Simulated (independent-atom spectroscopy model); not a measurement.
Peak areas are calculated for a homogeneous solid (computed cross sections, dipole angular factors, TPP-2M paths, tabulated binding energies of the elements, no chemical shifts). The TPP-2M gap parameter is set to 0, which shortens the paths if the solid is an insulator. Listed are full shells bound by more than 14 eV, with kinetic energy above 150 eV and area above 1 % of the strongest (a doublet is listed only if both partners pass the cuts on binding and kinetic energy, and then whole if its stronger partner passes 1 %); Auger lines and the 2s levels of N, O and F are left out, and shallow levels are bands in real solids. Conditions: photon energy 1486.7 eV, 60° between source and analyser; density 4.208 g/cm³.

Q: Which composition gives this spectrum?

| binding energy (eV) | relative intensity |
| --- | --- |
| 14.8 | 2.8 |
| 17.0 | 1.4 |
| 27.1 | 4.8 |
| 28.5 | 2.5 |
| 30.3 | 1.5 |
| 50.6 | 2.6 |
| 89.9 | 23.1 |
| 92.6 | 16.0 |
| 178.6 | 17.7 |
| 178.8 | 25.9 |
| 181.1 | 17.8 |
| 188.0 | 6.3 |
| 192.0 | 8.6 |
| 253.5 | 7.1 |
| 329.8 | 30.3 |
| 343.5 | 15.4 |
| 430.3 | 12.0 |
| 532.0 | 90.7 |
| 780.5 | 100.0 |
| 795.7 | 68.0 |
| 1063.0 | 33.3 |
| 1137.0 | 13.4 |
| 1293.0 | 7.0 |

In this model the signal per atom, relative to the largest, is 1.00 for the peak at 780.5, 0.303 for the peak at 329.8, 0.0317 for the peak at 188.0, 0.151 for the peak at 532.0.

A. Ba₂Zr₂BO₄
B. Ba₂Zr₂B₃O₅
C. BaZrB₂O₆
D. Ba₂Zr₂B₄O₇

A: C. Assignments: 14.8 Ba 5p3/2, 17.0 Ba 5p1/2, 27.1 Zr 4p3/2, 28.5 Zr 4p1/2, 30.3 Ba 5s, 50.6 Zr 4s, 89.9 Ba 4d5/2, 92.6 Ba 4d3/2, 178.6 Ba 4p3/2, 178.8 Zr 3d5/2, 181.1 Zr 3d3/2, 188.0 B 1s, 192.0 Ba 4p1/2, 253.5 Ba 4s, 329.8 Zr 3p3/2, 343.5 Zr 3p1/2, 430.3 Zr 3s, 532.0 O 1s, 780.5 Ba 3d5/2, 795.7 Ba 3d3/2, 1063.0 Ba 3p3/2, 1137.0 Ba 3p1/2, 1293.0 Ba 3s. Intensity over signal per atom gives Ba 100.0/1.00 ≈ 100, Zr 30.3/0.303 ≈ 100, B 6.3/0.0317 ≈ 200, O 90.7/0.151 ≈ 600, in the ratio 1 : 1 : 2 : 6.
